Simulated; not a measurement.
# Compressing InCu$_{2}$: a fit and a missing row

InCu$_{2}$, P6_3/mmc, a = 4.414 Å, c = 5.287 Å. The structure is a COD entry; whether it is the stable form wasn't checked. The program: r2SCAN, PAW, 500 eV, Γ-centred 12×12×8 mesh on 6 atoms, Gaussian smearing 0.10 eV; no spin polarisation. Shape and atoms are relaxed at each volume; pressure is positive in compression.

| V (Å³/atom) | P (GPa) |
| --- | --- |
| 13.086 | ? |
| 13.532 | 13.78 |
| 13.978 | 8.32 |
| 14.424 | 3.78 |
| 14.870 | 0.00 |
| 15.316 | -3.14 |
| 15.762 | -5.74 |
| 16.357 | -8.49 |

Problem. Take V0 = 14.870 Å³/atom, fit the third-order Birch–Murnaghan form to the other rows, and predict the missing pressure.

Solution. With the Eulerian strain f = ½[(V0/V)^(2/3) − 1] and y = P/[3f(1 + 2f)^(5/2)], the form is the line y = B0 + 1.5 B0 (B0′ − 4) f. Rows (f, y): 0.03244, 121.0; 0.02105, 118.8; 0.01025, 116.8; -0.00975, 112.8; -0.01905, 110.7; -0.03078, 107.8. Means f = 0.0006933, y = 114.65; Σ(Δf)² = 0.003003, ΣΔfΔy = 0.6195; the slope is their ratio. y = 114.5 + 206.3 f GPa, so B0 = 114.5 GPa and B0′ = 4 + 2 × (206.3)/(3 × 114.5) = 5.20. At V = 13.086, f = 0.04447, y = 123.67 and P = 20.42 GPa. The run gave 20.34 GPa, so the fit is 0.08 GPa too high, a small miss on the scale of the series.

Wall times with 6 atoms in the input, where recorded: r2SCAN fixed-volume relaxation (7 runs), 1.8 to 2.9 min each on one thread of Intel Xeon Platinum 8259CL (Skylake/Cascade Lake); r2SCAN cell relaxation, 4.9 min on one thread of Arm Neoverse V1. The times give a sense of scale, and aren't a controlled comparison. The hosts were shared with other jobs. The program was a development build.
